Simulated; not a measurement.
Crystal: MoPt.

```
CELL_PARAMETERS angstrom
2.82147 0.00000 0.00000
-1.41074 2.44347 0.00000
0.00000 0.00000 4.52709
ATOMIC_POSITIONS crystal
Pt 0.33333 0.66667 0.50000
Mo 0.66667 0.33333 0.00000
```

The cell comes from a database or a generator and needn't be the stable form of this composition.

Program: an electronic-structure code. Alike in all runs: task band structure; potentials or basis built-in PAW; cell as given; smearing fermi-dirac 0.05 eV. Hardware: 2 threads of Intel(R) Xeon(R) Processor @ 2.50GHz (Skylake/Cascade Lake), with other jobs on the host.

Q: Order these runs on this cell by their wall time, lowest first.
A. level r2SCAN; spin off; k mesh 11 × 11 × 6; cutoff (eV) 500
B. level r2SCAN; spin SOC, no magnetisation; k mesh 8 × 8 × 5; cutoff (eV) 500
C. level BLYP; spin off; k mesh 11 × 11 × 6; cutoff (eV) 420

A: C (7 s), A (19 s), B (51 s).

Runs at the PBE level aren't shown here.
